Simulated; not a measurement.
## One structure, 3 elements: MnNi, MnPd, MnPt

Plane-wave DFT with scalar-relativistic PAW potentials, cutoff 420 eV, Γ-centred meshes chosen by cell and gap, Gaussian smearing with energies taken to zero width. Every cell was relaxed (cell and atoms) in a run of its own, within the symmetry of its start. Functional: PBE.

All members share space group P4/mmm and the same sites; only the element on one set of sites changes (Ni, Pd, Pt). Members needn't be the stable form of their composition. Energies over the elements, where given, are against the elements' standard states in the same functional (H₂, N₂, O₂ and halogens uncorrected, Hg as a solid). The first member:

Space group P4/mmm (No. 123). a = 2.864 Å, b = 2.864 Å, c = 3.032 Å, α = 90.00°, β = 90.00°, γ = 90.00°
| atom | site | symmetry | x | y | z |
| --- | --- | --- | --- | --- | --- |
| Mn | 1a | 4/mmm | 0.0000 | 0.0000 | 0.0000 |
| Ni | 1d | 4/mmm | 0.5000 | 0.5000 | 0.5000 |

```csv
compound,V (Å³/atom),a (Å),c (Å),energy over elements (eV/atom),largest moment (μB)
MnNi,12.43,2.864,3.032,-0.014,3.46
MnPt,15.13,2.937,3.509,-0.314,3.88
```

Question: Predict the member with Pd.

Answer: V (Å³/atom) 15.18, a (Å) 3.010, c (Å) 3.350, energy over elements (eV/atom) -0.157, largest moment (μB) 3.95. Interpolating linearly in period between Ni and Pt would give 13.78 Å³/atom (9.2 % too small), with -0.164 eV/atom over the elements. Over the whole series the volume has no steady trend down the group (least for Ni); all are metallic on the mesh; binding against the elements strengthens. Pt is no larger than Pd here (15.13 against 15.18 Å³/atom), as one expects from the lanthanide contraction and relativistic shrinking of 6s.

Spin-orbit coupling is left out, which matters for the bands of heavy elements. Only parallel moments were tried here. Magnetic cells started from one order each; another order can shift an energy by tens of meV per atom.

Cost: 7 timed runs behind this needed 4.2 s to 2.1 min of wall time each (median 96 s), on 1 to 10 threads of Arm Neoverse V1 or Intel Xeon Platinum 8259CL (Skylake/Cascade Lake), where recorded. Launch command of the longest: `dft run input.yaml --threads 1 --pin off --max-ram 1331MiB --backend cpu --events-out ev --progress --plain --runs-dir out`. Some hosts were shared, and the program was a development build.
